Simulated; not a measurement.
**WB$_{2}$: pressure against volume**

WB$_{2}$, P6/mmm, a = 3.006 Å, c = 3.351 Å. The structure is a COD entry; whether it is the stable form wasn't checked. The program: r2SCAN, PAW, 500 eV, Γ-centred 18×18×12 mesh on 3 atoms, Gaussian smearing 0.10 eV; no spin polarisation. Shape and atoms are relaxed at each volume; pressure is positive in compression.

```
V (Å³/atom) P (GPa)
      7.695        ?
      7.957    38.14
      8.219    23.41
      8.482    10.79
      8.744     0.01
      9.006    -9.15
      9.269   -16.93
      9.618   -25.64
```

Q: Take V0 = 8.744 Å³/atom, count pressures from its P0 = 0.01 GPa, fit the third-order Birch–Murnaghan form to the other rows, and predict the missing pressure.

A: With the Eulerian strain f = ½[(V0/V)^(2/3) − 1] and y = (P − P0)/[3f(1 + 2f)^(5/2)], the form is the line y = B0 + 1.5 B0 (B0′ − 4) f. Rows (f, y): 0.03245, 334.7; 0.02107, 333.9; 0.01024, 333.6; -0.00974, 329.3; -0.01906, 326.5; -0.03077, 325.7. Means f = 0.0006983, y = 330.62; Σ(Δf)² = 0.003004, ΣΔfΔy = 0.4748; the slope is their ratio. y = 330.5 + 158.1 f GPa, so B0 = 330.5 GPa and B0′ = 4 + 2 × (158.1)/(3 × 330.5) = 4.32. At V = 7.695, f = 0.04447, y = 337.53 and P = 55.73 GPa. The run gave 55.37 GPa, so the fit is 0.36 GPa too high, a small miss on the scale of the series.

Spin–orbit coupling is left out, which can shift energies with elements as heavy as these.

Wall times with 3 atoms in the input, where recorded: r2SCAN fixed-volume relaxation (7 runs), 85 s to 1.9 min each; r2SCAN cell relaxation, 2.5 min. They ran on one thread of Intel Xeon at 2.5 GHz (Skylake/Cascade Lake). The times give a sense of scale, and aren't a controlled comparison. The hosts were shared, and the program was a development build.
